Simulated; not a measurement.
Rough cost of magnetic runs on NaCrO₂ (R-3m), 2 threads of Arm Neoverse V1, on a shared host.

```
Na Cr O
1.0
     1.49540    0.86337    5.25411
    -1.49540    0.86337    5.25411
     0.00000   -1.72674    5.25411
Na Cr O
1 1 2
Cartesian
  0.0000 0.0000 7.8812
  0.0000 0.0000 0.0000
  0.0000 0.0000 4.2116
  0.0000 0.0000 11.5507
```

```csv
run,"functional, mesh",k points solved,bands,iterations,wall time (s),peak memory (GiB)
LAPW: no U,"PBE, 11×11×11",146,29,12,100,1.3
LAPW: U = 7 eV on Cr d,"PBE, 11×11×11",146,29,19,440,3.3
"LAPW: U = 3 eV on Cr d, around-mean-field double counting","PBE, 11×11×11",146,29,20,170,1.4
"PAW: U = 3 eV on Cr d, around-mean-field double counting","PBE, 11×11×11",146,23,20,22,0.58
LAPW: U = 3 eV on Cr d,"PBE, 11×11×11",146,29,15,130,1.4
PAW: U = 4.5 eV on Cr d,"PBE, 11×11×11",146,23,22,21,0.58
PAW: U = 3 eV on Cr d,"PBE, 11×11×11",146,23,21,23,0.58
PAW: U = 7 eV on Cr d,"PBE, 11×11×11",146,23,24,38,1.4
PAW: U = 1.5 eV on Cr d,"PBE, 11×11×11",146,23,13,15,0.58
```

Q: Roughly how much dearer is an iteration by LAPW than by PAW among the runs with the first row's mesh and spin treatment (collinear)?

A: About 8 times (medians of wall time over iterations; times from a shared host are rough).

Runs with the default search for lower states can spend part of their time in further cycles.
